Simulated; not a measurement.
# CeNi2B2C (I4/mmm): reference runs, part 2 of 2

### Step 3. Single point, PBE, collinear spin, ferromagnetic start (atoms moved at random, drawn with an rms of 0.05 Å)

input.yaml reads:

```yaml
crystal:
  lattice:
    - [-1.815308, 1.815308, 5.093027]
    - [1.815308, -1.815308, 5.093027]
    - [1.815308, 1.815308, -5.093027]
  atoms:
    - { symbol: Ce, position: [-0.006584, 0.004159, 0.000504], spin: 1.0 }
    - { symbol: Ni, position: [0.25984, 0.764524, 0.530795], spin: 1.0 }
    - { symbol: Ni, position: [0.738997, 0.257573, 0.496354], spin: 1.0 }
    - { symbol: C, position: [0.51281, 0.507914, 0.027339] }
    - { symbol: B, position: [0.646889, 0.63332, -0.00335] }
    - { symbol: B, position: [0.328922, 0.333656, -0.032573] }
hamiltonian:
  xc: pbe
  pseudopotentials: { kind: paw }
magnetization:
  spin_polarized: true
kpoints:
  mp_grid: { grid: [10, 10, 10] }
scf:
  occupations: { method: fermi_dirac, width: 0.05 }
output:
  forces: true
  stress: true
  eigenvalues: true
```

Potentials or basis: built-in PAW.

The run is started by

```sh
$ dft run input.yaml --threads 2 --pin off --max-ram 5120MiB --backend cpu --events-out ev --progress --plain --runs-dir out
```

The program printed:

```text
Warning: RAYON_NUM_THREADS=2 ignored (pool sized by the plan → 2); use --threads N
basis.fft_grid_basis auto: the FFT boxes are laid along the combinations [[1, 0, 1], [0, 1, 1], [0, 0, 1]] of the cell's own vectors, 3.631, 3.631 and 5.703 Å long. The dense box has 25×25×40 points. Along the cell's own vectors, as sized, it would have 40×40×40, 2.56 times as many. basis.fft_grid_basis: typed keeps the cell's own vectors: state it where this run's energies or levels are differenced outside the engine with another run's, or held beside a run that keeps those vectors.
band count auto-derived: 39 (N_el = 58.0; filled up to band 29; 37 by the electrons, moments and atoms)
Engine: dft, x86_64-unknown-linux-gnu
Pseudopotentials: kind: paw
Pseudopotential: Ce, paw, valence charge 12, recommended cutoff 420 eV (normal), Ce.paw
Pseudopotential: Ni, paw, valence charge 18, recommended cutoff 420 eV (normal), Ni.paw
Pseudopotential: C, paw, valence charge 4, recommended cutoff 420 eV (normal), C.paw
Pseudopotential: B, paw, valence charge 3, recommended cutoff 420 eV (normal), B.paw
Functional definition: PBE
[... 74 lines left out ...]
--- Forces (eV/Å), atoms counted from 1 ---
  atom   1  Ce    -0.00594696     0.39358670    -0.05016524
  atom   2  Ni    -0.85437824    -0.66478407    -0.17621474
  atom   3  Ni    -0.07191507     0.39696084    -0.32342983
  atom   4  C     -0.17006345    -0.50927709    -0.84730686
  atom   5  B      0.34090168    -0.06070128     0.56200283
  atom   6  B      0.76139837     0.44421449     0.83511641
  max |Σ_I F_I| component: 3.67e-6 eV/Å
--- Stress (GPa, compression-positive) ---
        1.799155       0.120068       0.822523
        0.120068       1.357531      -0.348878
        0.822523      -0.348878       0.690369
  P = ⅓ Tr σ = 1.2824 GPa (12.824 kbar)
--- Band table (eV; the first three rows and the last of 1008) ---
  k-point 0 ↑: bands = ["-88.0823", "-88.0661", "-48.5610", "-48.5558", "-48.4819", "-48.4689", "-48.3856", "-48.3598", "-18.8676", "-1.8209", "-1.4582", "-1.4524", "2.3473", "6.8274", "7.2765", "10.6049", "11.4553", "11.5217", "12.1036", "13.0385", "13.0570", "13.1049", "13.6012", "13.8612", "13.8901", "14.1996", "14.5001", "14.5640", "14.7458", "14.8512", "15.9282", "16.0468", "16.0830", "16.1547", "16.1587", "16.9168", "16.9528", "16.9777", "19.6153"]
  k-point 1 ↑: bands = ["-88.0816", "-88.0668", "-48.5616", "-48.5497", "-48.4820", "-48.4747", "-48.3848", "-48.3607", "-18.8506", "-1.7883", "-1.6927", "-1.5357", "2.7441", "6.9828", "7.2263", "10.6805", "11.0829", "11.5520", "12.1993", "12.6191", "13.0168", "13.0889", "13.5535", "13.6407", "13.7572", "14.0887", "14.1779", "14.5389", "15.1142", "15.1571", "15.9825", "16.0710", "16.1038", "16.1355", "16.1489", "16.5514", "16.8492", "17.2368", "19.7580"]
  k-point 2 ↑: bands = ["-88.0798", "-88.0685", "-48.5648", "-48.5344", "-48.4943", "-48.4756", "-48.3827", "-48.3628", "-18.8064", "-2.0851", "-1.7555", "-1.7045", "3.3927", "6.9757", "7.5732", "10.4373", "10.9136", "11.6468", "11.7437", "12.3747", "12.7457", "12.9416", "13.4410", "13.5924", "13.6928", "13.8754", "14.0146", "14.4825", "15.2903", "15.5972", "15.9506", "16.0632", "16.0892", "16.1046", "16.1115", "16.2240", "16.5957", "18.2919", "19.7773"]
  k-point 503 ↓: bands = ["-88.0823", "-88.0661", "-48.5610", "-48.5558", "-48.4819", "-48.4689", "-48.3856", "-48.3598", "-18.8656", "-1.9428", "-1.4567", "-1.4508", "2.5620", "5.9076", "9.5220", "9.8715", "11.5675", "11.6172", "12.0940", "12.1572", "12.1931", "12.9911", "13.6974", "13.9008", "14.1838", "14.1945", "14.2502", "14.8470", "15.5452", "15.5530", "15.7077", "15.7730", "16.1011", "16.1434", "16.4949", "16.4988", "18.1612", "18.1974", "18.3027"]
```

Wall time 3.6 min (2 threads of Intel Xeon at 2.60GHz (Ice Lake), shared host); peak memory 2 GiB.

What came out:

```yaml
Free_energy: -18820.5938 eV
Pressure: 1.3 GPa
Band_gap_on_the_k_mesh: none (metal or under the smearing width)
Net_moment: 0.00 μB per cell
Absolute_moment: 0.00 μB per cell
```

Levels at points of the mesh, in eV from the Fermi level:
Spin up:
| k point | band 25 | band 26 | band 27 | band 28 | band 29 | band 30 | band 31 | band 32 | band 33 | band 34 |
| --- | --- | --- | --- | --- | --- | --- | --- | --- | --- | --- |
| (0.00, 0.00, 0.00) | -1.55 | -1.24 | -0.94 | -0.88 | -0.70 | -0.59 | 0.48 | 0.60 | 0.64 | 0.71 |
| (0.00, 0.00, -0.50) | -1.68 | -1.52 | -1.46 | -1.40 | -0.89 | -0.12 | 0.20 | 0.26 | 0.49 | 0.50 |
| (0.00, -0.50, 0.00) | -2.02 | -1.98 | -1.86 | -1.55 | 0.03 | 0.36 | 0.41 | 0.63 | 0.64 | 0.70 |
| (0.00, -0.50, -0.50) | -2.04 | -1.95 | -1.91 | -1.47 | 0.02 | 0.37 | 0.41 | 0.63 | 0.65 | 0.70 |
| (-0.50, 0.00, 0.00) | -2.20 | -2.02 | -1.91 | -1.57 | 0.05 | 0.36 | 0.38 | 0.64 | 0.64 | 0.70 |
| (-0.50, 0.00, -0.50) | -2.10 | -1.94 | -1.91 | -1.53 | 0.04 | 0.36 | 0.39 | 0.63 | 0.64 | 0.70 |
| (-0.50, -0.50, 0.00) | -1.66 | -1.53 | -1.44 | -1.41 | -0.89 | -0.10 | 0.20 | 0.25 | 0.49 | 0.50 |
| (-0.50, -0.50, -0.50) | -1.26 | -1.25 | -1.19 | -0.60 | 0.10 | 0.11 | 0.26 | 0.33 | 0.66 | 0.70 |
Spin down:
```tsv
k point	band 25	band 26	band 27	band 28	band 29	band 30	band 31	band 32	band 33	band 34
(0.00, 0.00, 0.00)	-1.55	-1.24	-0.94	-0.88	-0.70	-0.59	0.48	0.60	0.64	0.71
(0.00, 0.00, -0.50)	-1.68	-1.52	-1.46	-1.40	-0.89	-0.12	0.20	0.26	0.49	0.50
(0.00, -0.50, 0.00)	-2.02	-1.98	-1.86	-1.55	0.03	0.36	0.41	0.63	0.64	0.70
(0.00, -0.50, -0.50)	-2.04	-1.95	-1.91	-1.47	0.02	0.37	0.41	0.63	0.65	0.70
(-0.50, 0.00, 0.00)	-2.20	-2.02	-1.91	-1.57	0.05	0.36	0.38	0.64	0.64	0.70
(-0.50, 0.00, -0.50)	-2.10	-1.94	-1.91	-1.53	0.04	0.36	0.39	0.63	0.64	0.70
(-0.50, -0.50, 0.00)	-1.66	-1.53	-1.44	-1.41	-0.89	-0.10	0.20	0.25	0.49	0.50
(-0.50, -0.50, -0.50)	-1.26	-1.25	-1.19	-0.60	0.10	0.11	0.26	0.33	0.66	0.70
```

Caveat: the magnetic or orbital state may not be the lowest; spin-orbit coupling is left out, which moves the levels of the heavy elements; without U or exact exchange the f levels are misplaced, which can close gaps and shift moments and volumes; the starting moments weren't kept. The state reached can hang on the start; a lower one may exist.
